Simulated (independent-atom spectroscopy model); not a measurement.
# Zr₂HBr₂: X-ray fluorescence

Material: Zr₂HBr₂, density 5.362 g/cm³ (from a DFT-relaxed cell). Calculated with the Sherman equation for a thick sample under monochromatic light: primary fluorescence only, ideal detector. Only a fixed set of main lines is modelled (Kα, Kβ; from Sc Lℓ, Lη, Lα, Lβ1-4,6,15, Lγ1-3; from Gd Mα and Mβ, which are rough), and Siegbahn partners within 80 eV are merged at their weighted mean. Lines under 1 keV or 0.3 % are left out.

Conditions: 22.163 keV photons, incidence 60°, take-off 40° from the surface.

```tsv
energy (keV)	assignment	relative intensity	depth (μm)
11.908	Br Kα1,2	100.0	16
13.290	Br Kβ1,3	17.6	19
13.469	Br Kβ2	1.3	19
15.691	Zr Kα2	49.0	13
15.775	Zr Kα1	94.6	13
17.662	Zr Kβ1,3	28.0	15
17.969	Zr Kβ2	4.1	16
```

The depth is the 1/e sampling depth of each line in this geometry.

No peak is listed for H: its lines are not excited, lie outside the range or fall under the cut.
